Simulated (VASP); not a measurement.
# AgI (F-43m) in VASP: further runs

The runs below take AgI through single point, relaxation of cell and atoms, with LDA.

All numbers are computed with VASP 6.6.1; they aren't measurements. Logs are shortened: lines on timing, memory, paths and dates and some standing lists are left out, and cuts for length are marked.

### Step 1. The cell of the first run

It takes space group F-43m (No. 216, cubic). Conventional cell: a = 6.344 Å, b = 6.344 Å, c = 6.344 Å, α = 90.00°, β = 90.00°, γ = 90.00°. Ag (site symmetry -43m) has 4 I at 2.75 Å within 3.6 Å. Within 3.6 Å of I (site symmetry -43m) lie 4 Ag at 2.75 Å.

### Step 2. Single point, LDA

INCAR

```
SYSTEM = AgI
ALGO     = Normal         ! electronic algorithm
EDIFF    = 1E-6           ! SCF threshold, eV
ENCUT    = 520            ! plane-wave cutoff, eV
GGA      = CA             ! functional
ISIF     = 2              ! what is computed and relaxed
ISMEAR   = 0              ! smearing method
LASPH    = .True.         ! aspherical terms in the spheres
LCHARG   = .True.         ! write CHGCAR
LELF     = .True.         ! ELF
LREAL    = .False.        ! projectors in reciprocal space
LVHAR    = .True.       
LWAVE    = .False.        ! write WAVECAR
NBANDS   = 16             ! bands
NELM     = 80             ! most SCF steps
PREC     = Accurate       ! precision mode
SIGMA    = 0.02           ! smearing width, eV
```

KPOINTS

```
k-points
0
Gamma
  8 8 8
  0 0 0
```

POSCAR

```
AgI
1.0
    0.0000000000      3.1719350837      3.1719350837
    3.1719350837      0.0000000000      3.1719350837
    3.1719350837      3.1719350837      0.0000000000
Ag I
1 1
Direct
    0.0000000000      0.0000000000      0.0000000000
    0.2500000000      0.2500000000      0.2500000000
```

Potentials or basis: VASP PAW LDA potentials, release 64 (Ag, I).

On the command line:

```sh
> cat potpaw_LDA.64/Ag/POTCAR potpaw_LDA.64/I/POTCAR > POTCAR
> mpirun -np 1 vasp_std > vasp.out
```

OUTCAR:

```text
SYSTEM = AgI
   EDIFF = 1E-6
   ENCUT = 520
   GGA = CA
   ISIF = 2
   ISMEAR = 0
   LASPH = .True.
   LREAL = .False.
   NELM = 80
   PREC = Accurate

 ion  position               nearest neighbor table
   1  0.000  0.000  0.000-   2 2.75   2 2.75   2 2.75   2 2.75
   2  0.250  0.250  0.250-   1 2.75   1 2.75   1 2.75   1 2.75

  LATTYP: Found a face centered cubic cell.
 ALAT       =     6.3438701674

  Lattice vectors:

 A1 = (   0.0000000000,   3.1719350837,   3.1719350837)
 A2 = (   3.1719350837,   0.0000000000,   3.1719350837)
 A3 = (   3.1719350837,   3.1719350837,   0.0000000000)

Analysis of symmetry for initial positions (statically):
=====================================================================
 Subroutine PRICEL returns:
 Original cell was already a primitive cell.

 Routine SETGRP: Setting up the symmetry group for a
 face centered cubic supercell.

 Subroutine GETGRP returns: Found 24 space group operations
 (whereof 24 operations were pure point group operations)
 out of a pool of 48 trial point group operations.

The static configuration has the point symmetry T_d .

Analysis of symmetry for dynamics (positions and initial velocities):
=====================================================================
 Subroutine PRICEL returns:
 Original cell was already a primitive cell.

 Routine SETGRP: Setting up the symmetry group for a
 face centered cubic supercell.

 Subroutine GETGRP returns: Found 24 space group operations
 (whereof 24 operations were pure point group operations)
 out of a pool of 48 trial point group operations.

The dynamic configuration has the point symmetry T_d .

 Subroutine INISYM returns: Found 24 space group operations
 (whereof 24 operations are pure point group operations),
 and found     1 'primitive' translations

----------------------------------------------------------------------------------------

                                     Primitive cell

  volume of cell :      63.8268

  direct lattice vectors                    reciprocal lattice vectors
     0.000000000  3.171935084  3.171935084    -0.157632482  0.157632482  0.157632482
     3.171935084  0.000000000  3.171935084     0.157632482 -0.157632482  0.157632482
     3.171935084  3.171935084  0.000000000     0.157632482  0.157632482 -0.157632482

  length of vectors
     4.485793614  4.485793614  4.485793614     0.273027468  0.273027468  0.273027468

  position of ions in fractional coordinates (direct lattice)
     0.000000000  0.000000000  0.000000000
     0.250000000  0.250000000  0.250000000

  ion indices of the primitive-cell ions
   primitive index   ion index
                 1           1
                 2           2

----------------------------------------------------------------------------------------

 KPOINTS: k-points

Automatic generation of k-mesh.
 Grid dimensions read from file:
 generate k-points for:    8    8    8

 Generating k-lattice:

  Cartesian coordinates                     Fractional coordinates (reciprocal lattice)
    -0.019704060  0.019704060  0.019704060     0.125000000  0.000000000  0.000000000
     0.019704060 -0.019704060  0.019704060     0.000000000  0.125000000  0.000000000
     0.019704060  0.019704060 -0.019704060     0.000000000  0.000000000  0.125000000

  Length of vectors
     0.034128433  0.034128433  0.034128433

  Shift w.r.t. Gamma in fractional coordinates (k-lattice)
     0.000000000  0.000000000  0.000000000

 Subroutine IBZKPT returns following result:
 ===========================================

 Found     29 irreducible k-points:

 Following reciprocal coordinates:
            Coordinates               Weight
  0.000000  0.000000  0.000000      1.000000
  0.125000  0.000000  0.000000      8.000000
  0.250000  0.000000  0.000000      8.000000
  0.375000  0.000000  0.000000      8.000000
  0.500000  0.000000  0.000000      4.000000
  0.125000  0.125000  0.000000      6.000000
[... 16 lines left out ...]
  0.500000  0.250000  0.125000     48.000000
 -0.375000  0.250000  0.125000     24.000000
 [... further k-points ...]
   k-points           NKPTS =     29   k-points in BZ     NKDIM =     29   number of bands    NBANDS=     16
   number of dos      NEDOS =    301   number of ions     NIONS =      2
   total plane-waves  NPLWV =  46656
   dimension x,y,z NGX =    36 NGY =   36 NGZ =   36
   dimension x,y,z NGXF=    72 NGYF=   72 NGZF=   72
   ions per type =               1   1
   NGX,Y,Z   is equivalent  to a cutoff of  13.34, 13.34, 13.34 a.u.
   NGXF,Y,Z  is equivalent  to a cutoff of  26.68, 26.68, 26.68 a.u.
 SYSTEM =  AgI
   PREC   = accura    normal or accurate (medium, high low for compatibility)
   ISTART =      0    job   : 0-new  1-cont  2-samecut
   ICHARG =      2    charge: 1-file 2-atom 10-const
   ISPIN  =      1    spin polarized calculation?
   LNONCOLLINEAR =      F non collinear calculations
   LSORBIT =      F    spin-orbit coupling
   LASPH  =      T    aspherical Exc in radial PAW
   ENCUT  =  520.0 eV  38.22 Ry    6.18 a.u.   8.34  8.34  8.34*2*pi/ulx,y,z
   NELM   =     80;   NELMIN=  2; NELMDL= -5     # of ELM steps
   EDIFF  = 0.1E-05   stopping-criterion for ELM
   LREAL  =      F    real-space projection
   EDIFFG = 0.1E-04   stopping-criterion for IOM
   NSW    =      0    number of steps for IOM
   IBRION =     -1    ionic relax: 0-MD 1-quasi-New 2-CG
   NFREE  =      0    steps in history (QN), initial steepest desc. (CG)
   ISIF   =      2    stress and relaxation
   ISYM   =      2    0-nonsym 1-usesym 2-fastsym
   POTIM  = 0.5000    time-step for ionic-motion
   TEBEG  =    0.0;   TEEND  =   0.0 temperature during run
   PSTRESS=    0.0 pullay stress
   NELECT =      18.0000    total number of electrons
   NUPDOWN=      -1.0000    fix difference up-down
   EMIN   =  10.00;   EMAX   =-10.00  energy-range for DOS
   EFERMI =   0.00;   METHOD = LEGACY
   ISMEAR =     0;   SIGMA  =   0.02  broadening in eV -4-tet -1-fermi 0-gaus
   EFERMI_NEDOS =   21; number of points for ismear=-14 and -15
   IALGO  =     38    algorithm
   IMIX   =      4    mixing-type and parameters
     AMIX     =   0.40;   BMIX     =  1.00
     AMIX_MAG =   1.60;   BMIX_MAG =  1.00
  volume/ion in A,a.u.               =      31.91       215.36
  Fermi-wavevector in a.u.,A,eV,Ry     =   1.073572  2.028758 15.681502  1.152558
  Thomas-Fermi vector in A             =   2.209376
   LORBIT       =      0    0 simple, 1 ext, 2 COOP (PROOUT), +10 PAW based schemes
   GGA     = CA    functional components
   LHFCALC =     F    Hartree Fock is set to
   AEXX    =    0.0000 exact exchange contribution
   IVDW    =     0    specifies the selected vdW correction
   LEPSILON=     F    determine dielectric tensor
   LRPA    =     F    only Hartree local field effects (RPA)
 non-spin polarized calculation
 Gauss-broadening in eV      SIGMA  =   0.02
  energy-cutoff  :      520.00
  volume of cell :       63.83
 maximum number of plane-waves:      1759
 NGX is ok and might be reduce to    36
   NGX = 17   NGY = 17   NGZ = 17

 number of electron      18.0000002 magnetization

 Free energy of the ion-electron system (eV)
  ---------------------------------------------------
  ext. energy  EPLUGINS =         0.00000000
  ---------------------------------------------------
  free energy    TOTEN  =        -6.12335886 eV

  energy without entropy =       -6.12335886  energy(sigma->0) =       -6.12335886

 E-fermi :   3.8197     XC(G=0):  -9.1701

 val. band max:        3.7381071465   @ k =   0.0000   0.0000   0.0000
 cond. band min:       4.8310224111   @ k =   0.0000   0.0000   0.0000
 fundamental gap:      1.0929152647
 Fermi energy:         3.8196733109

 k-point     1 :       0.0000    0.0000    0.0000
  band No.  band energies     occupation
      1      -9.5337      2.00000
      2      -0.9697      2.00000
      3      -0.9697      2.00000
      4      -0.9697      2.00000
      5       0.2838      2.00000
      6       0.2838      2.00000
[... 8 lines left out ...]
     15      13.8638      0.00000
     16      13.8638      0.00000

 k-point     2 :       0.1250    0.0000    0.0000
  band No.  band energies     occupation
      1      -9.4843      2.00000
      2      -1.0020      2.00000
      3      -0.9395      2.00000
      4      -0.9395      2.00000
      5       0.2788      2.00000
      6       0.2788      2.00000
[... 8 lines left out ...]
     15      13.1338      0.00000
     16      13.1338      0.00000

 k-point     3 :       0.2500    0.0000    0.0000
  band No.  band energies     occupation
      1      -9.3612      2.00000
      2      -1.0453      2.00000
      3      -0.8692      2.00000
      4      -0.8692      2.00000
      5       0.2784      2.00000
      6       0.2784      2.00000
[... 8 lines left out ...]
     15      12.9061      0.00000
     16      12.9061      0.00000

 k-point     4 :       0.3750    0.0000    0.0000
  band No.  band energies     occupation
      1      -9.2317      2.00000
      2      -1.0076      2.00000
      3      -0.8050      2.00000
      4      -0.8050      2.00000
      5       0.3003      2.00000
      6       0.3003      2.00000
[... 8 lines left out ...]
     15      13.6652      0.00000
     16      13.6652      0.00000
[... 324 lines left out ...]
 k-point    22 :       0.3750    0.2500    0.1250
  band No.  band energies     occupation
      1      -9.2677      2.00000
      2      -1.1084      2.00000
      3      -0.7822      2.00000
      4      -0.7572      2.00000
      5       0.2286      2.00000
      6       0.3298      2.00000
[... 8 lines left out ...]
     15      14.2143      0.00000
     16      15.2910      0.00000

 k-point    23 :       0.5000    0.2500    0.1250
  band No.  band energies     occupation
      1      -9.1624      2.00000
      2      -1.0028      2.00000
      3      -0.7650      2.00000
      4      -0.6541      2.00000
      5       0.2672      2.00000
      6       0.3213      2.00000
[... 8 lines left out ...]
     15      14.5731      0.00000
     16      15.0925      0.00000

 k-point    24 :      -0.3750    0.2500    0.1250
  band No.  band energies     occupation
      1      -9.1177      2.00000
      2      -0.8773      2.00000
      3      -0.7894      2.00000
      4      -0.5903      2.00000
      5       0.2383      2.00000
      6       0.3317      2.00000
[... 8 lines left out ...]
     15      14.3143      0.00000
     16      15.0895      0.00000

 [... further k-points ...]

------------------------ aborting loop because EDIFF is reached ----------------------------------------

  FORCE on cell =-STRESS in cart. coord.  units (eV):
  Direction    XX          YY          ZZ          XY          YZ          ZX
  --------------------------------------------------------------------------------------
  -------------------------------------------------------------------------------------
  Total        0.0345021      0.0345021      0.0345021      0.0000000     -0.0000000     -0.0000000
  in kB        0.8660701      0.8660701      0.8660701      0.0000000     -0.0000000     -0.0000000
  external PRESSURE =       0.8660701 kB  Pullay stress =       0.0000000 kB

 VOLUME and BASIS-vectors are now :
 -----------------------------------------------------------------------------
  energy-cutoff  :      520.00
  volume of cell :       63.83
      direct lattice vectors                 reciprocal lattice vectors
     0.000000000  3.171935084  3.171935084    -0.157632482  0.157632482  0.157632482
     3.171935084  0.000000000  3.171935084     0.157632482 -0.157632482  0.157632482
     3.171935084  3.171935084  0.000000000     0.157632482  0.157632482 -0.157632482

 POSITION                                       TOTAL-FORCE (eV/Angst)
 -----------------------------------------------------------------------------------
      0.00000      0.00000      0.00000        -0.000000     -0.000000      0.000000
      1.58597      1.58597      1.58597         0.000000      0.000000     -0.000000
 -----------------------------------------------------------------------------------
    total drift:                               -0.000000     -0.000000     -0.000000

  FREE ENERGIE OF THE ION-ELECTRON SYSTEM (eV)
  ---------------------------------------------------
  free  energy   TOTEN  =        -6.1233588579 eV

  energy  without entropy=       -6.1233588579  energy(sigma->0) =       -6.12335886
```

Wall time 60 s (1 thread of AMD EPYC 7R13, shared host); peak memory 0.15 GiB.

What came out:

| Property | Result |
| --- | --- |
| Free energy | -6.1234 eV |
| Pressure | 0.1 GPa |
| Band gap on the k mesh | 1.09 eV |

Levels at points of the mesh, in eV from the valence-band top:
| k point | band 5 | band 6 | band 7 | band 8 | band 9 | band 10 | band 11 | band 12 | band 13 | band 14 |
| --- | --- | --- | --- | --- | --- | --- | --- | --- | --- | --- |
| (0.00, 0.00, 0.00) | -3.45 | -3.45 | 0.00 | 0.00 | 0.00 | 1.09 | 5.51 | 5.51 | 5.51 | 8.71 |
| (0.50, 0.00, 0.00) | -3.42 | -3.42 | -3.28 | -0.84 | -0.84 | 2.53 | 6.03 | 6.03 | 7.08 | 9.01 |
| (0.50, 0.50, 0.00) | -3.35 | -3.32 | -2.94 | -2.06 | -2.06 | 3.22 | 3.67 | 8.51 | 9.73 | 9.73 |

Caveat: spin-orbit coupling is left out, which moves the levels of the heavy elements.

(Continued in part 2 of 2.)
